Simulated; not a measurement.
This script for relaxations under a series of pressures of CuI, space group P4/nmm with the program through its Python package holds a mistake.

Input file `cui.xyz`:
```text
4
Lattice="4.0229 0.0 0.0 0.0 4.0229 0.0 0.0 0.0 5.6506" Properties=species:S:1:pos:R:3 pbc="T T T"
Cu    0.00000000    0.00000000    0.00000000
Cu    2.01145000    2.01145000    0.00000000
I     0.00000000    2.01145000    1.64601978
I     2.01145000    0.00000000    4.00458022
```

The script, `cui.py`:
```python
'''Cell of CuI under pressure.'''

from dataclasses import dataclass

import dft as az
import numpy as np
import pandas as pd


@dataclass(frozen=True)
class Options:
    occupations: str = 'Fixed'
    xc: str = 'r2SCAN'
    cutoff: int = 550
    method: str = 'mp2'


cfg = Options()

def edges_and_angles(cell):
    cell = np.asarray(cell)
    a, b, c = np.linalg.norm(cell, axis=1)
    cosines = cell[1] @ cell[2] / (b * c), cell[0] @ cell[2] / (a * c), cell[0] @ cell[1] / (a * b)
    return (a, b, c, *np.degrees(np.arccos(cosines)))


def main() -> None:
    cell = az.Crystal.from_extxyz('cui.xyz')

    calc = (
        cell.calculation()
        .kpoints(4)
        .occupations(cfg.occupations)
        .functional(cfg.xc)
        .basis(cfg.cutoff)
        .correlation(cfg.method)
    )

    # H = F + PV, with 1 GPa A^3 = 1/160.21766 eV
    rows = []
    for pressure in [0, 10, 20, 30, 40]:
        outcome = calc.relax(cell=True, pressure=pressure, max_steps=30).run(threads=1, pin='off')
        cell = outcome.lattice.cell_ang
        n_atoms = len(outcome.lattice.sites)
        volume = abs(np.linalg.det(cell)) / n_atoms
        enthalpy = outcome.report['free_energy_ev'] / n_atoms + pressure * volume / 160.21766
        rows.append((pressure, volume, enthalpy, *edges_and_angles(cell)))
        print(f'{pressure} GPa done: {volume:.4f} A^3/atom')

    table = pd.DataFrame(rows, columns=['P_GPa', 'V_A3_atom', 'H_eV_atom', 'a', 'b', 'c', 'alpha', 'beta', 'gamma'])
    print(table.round(4).to_string(index=False))
    p, v = np.array([row[0] for row in rows], float), np.array([row[1] for row in rows])
    print('mean bulk modulus between rows (GPa):', np.round(-np.diff(p) / np.diff(np.log(v)), 1))


if __name__ == '__main__':
    main()
```

Running `python cui.py` prints:
```text
Traceback (most recent call last):
  File "cui.py", line 57, in <module>
    main()
    ~~~~^^
  File "cui.py", line 42, in main
    outcome = calc.relax(cell=True, pressure=pressure, max_steps=30).run(threads=1, pin='off')
  ...
dft.RefusalError: invalid value for `correlation`: it needs basis.gaussian or hamiltonian.integrals
```
(Library frames cut from the traceback.)

Find the fault and give the corrected script.

The fault: a wavefunction method is asked of a plane-wave crystal. Mended:

```diff
--- before
+++ after
@@ -14,3 +14,2 @@
     cutoff: int = 550
-    method: str = 'mp2'
 
@@ -35,3 +34,2 @@
         .basis(cfg.cutoff)
-        .correlation(cfg.method)
     )
```

With that change:

```console
$ python cui.py
0 GPa done: 27.9922 A^3/atom
10 GPa done: 21.4869 A^3/atom
20 GPa done: 19.3426 A^3/atom
30 GPa done: 17.9832 A^3/atom
40 GPa done: 16.9901 A^3/atom
 P_GPa  V_A3_atom  H_eV_atom      a      b      c  alpha  beta  gamma
     0    27.9922 -7079.8127 4.1080 4.1080 6.6349   90.0  90.0   90.0
    10    21.4869 -7078.3342 3.8924 3.8924 5.6728   90.0  90.0   90.0
    20    19.3426 -7077.0663 3.7785 3.7785 5.4192   90.0  90.0   90.0
    30    17.9832 -7075.9041 3.6988 3.6988 5.2578   90.0  90.0   90.0
    40    16.9901 -7074.8142 3.6381 3.6381 5.1347   90.0  90.0   90.0
mean bulk modulus between rows (GPa): [ 37.8  95.1 137.2 176. ]
```

Notes:
- Absolute energies stand on the zero of these potentials, so only differences at equal settings mean something.
- At a fixed pressure a relaxation lowers the enthalpy F + PV, while F alone can rise.
- Without a Hubbard U or exact exchange, semilocal functionals often make such 3d compounds metallic or too weakly gapped.
- The structure is a deposited one; some such entries were measured under pressure or heat, so a shift against it needn't be the functional's error alone.
- Symmetry holds the cell in this phase, whether or not it is the stable one at each pressure.
- Finished in 7.7 min on 1 thread of Arm Neoverse V1, with other jobs on the host, peak memory 0.78 GiB.
